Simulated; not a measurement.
Random displacements in Si

Theory: DFT PBE, scalar-relativistic, plane waves, PAW. Cutoff 420 eV, Γ-centred 12×12×6 k-points, Gaussian smearing of 0.05 eV. No spin polarisation. Energies are free energies at this smearing, counted from the undisturbed cell; pressure is positive in compression.

Zero of the scan (relaxed at this level; this form isn't the usual structure):

```
CELL_PARAMETERS angstrom
3.85128 0.00000 0.00000
-1.92564 3.33531 0.00000
0.00000 0.00000 6.36502
ATOMIC_POSITIONS crystal
Si 0.33333 0.66667 0.06293
Si 0.66667 0.33333 0.56293
Si 0.33333 0.66667 0.43707
Si 0.66667 0.33333 0.93707
```

After a displacement of all atoms with no net shift, the run gives ΔE = 68.6 meV/atom; stress (xx, yy, zz, yz, xz, xy; compression positive) (-2.86, 5.65, -0.10, -1.26, -0.60, 0.08) GPa.

```
atom Fx (eV/Å) Fy Fz
 Si1     -0.422  -2.308   0.521
 Si2     -0.419   1.141   0.204
 Si3      0.515  -1.104  -0.754
 Si4      0.326   2.271   0.029
```

**Question.** Which displacements (Å, in the unstrained cell) and strain were applied?

**Answer.**
```
atom ux uy uz
 Si1   0.06   0.10  -0.01
 Si2  -0.02  -0.06  -0.01
 Si3  -0.06   0.03   0.04
 Si4   0.02  -0.07  -0.03
```
The cell is not strained.

Cost: 1 run of about 0.97 core-minutes, on Intel Xeon Processor @ 2.70GHz (shared hosts).